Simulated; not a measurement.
Here is a calculation.

File input.yaml:

```yaml
crystal:
  lattice:
    - [8.27706003, 0.0, 0.0]
    - [0.0, 4.40433797, 2.4810154021]
    - [0.0, -4.40433797, 2.4810154021]
  atoms:
    - { symbol: Si, position: [0.06267094, 0.65976343, 0.33132652] }
    - { symbol: Si, position: [0.56267094, 0.33132652, 0.65976343] }
    - { symbol: Si, position: [0.43732906, 0.65976343, 0.33132652] }
    - { symbol: Si, position: [0.93732906, 0.33132652, 0.65976343] }
    - { symbol: O, position: [0.95668027, 0.96807212, 0.53467447] }
    - { symbol: O, position: [0.5, 0.39658322, 0.39658322] }
    - { symbol: O, position: [0.04331973, 0.53467447, 0.96807212] }
    - { symbol: O, position: [0.75, 0.42638748, 0.73876801] }
    - { symbol: O, position: [0.45668027, 0.53467447, 0.96807212] }
    - { symbol: O, position: [0.25, 0.73876801, 0.42638748] }
    - { symbol: O, position: [0.54331973, 0.96807212, 0.53467447] }
    - { symbol: O, position: [0.0, 0.39658322, 0.39658322] }
kpoints:
  mp_grid: { grid: [2, 4, 4] }
scf:
  occupations: { method: fermi_dirac, width: 0.03 }
hamiltonian:
  xc: pbe
  pseudopotentials: { kind: all_electron, lapw: { basis_error: 0.002 } }
output:
  forces: true
  stress: true
  eigenvalues: true
```

Potentials or basis: all-electron LAPW, scalar-relativistic.

Command:

```console
$ dft run input.yaml --threads 8 --pin off --max-ram 24576MiB --backend cpu --events-out ev --progress --plain --runs-dir out
```

(1) Estimate the band gap on the k mesh.

(2) What does it give for the largest force?

Results:

(1) 5.81 eV, direct.

(2) 0.272 eV/Å.

Time and hardware: the PBE single point behind this (12 atoms in its input) needed 40 s (wall time) on 8 threads of Intel Xeon Platinum 8259CL (Skylake/Cascade Lake), with a peak memory of 1.8 GiB. The host was shared with other jobs. The program was a development build.
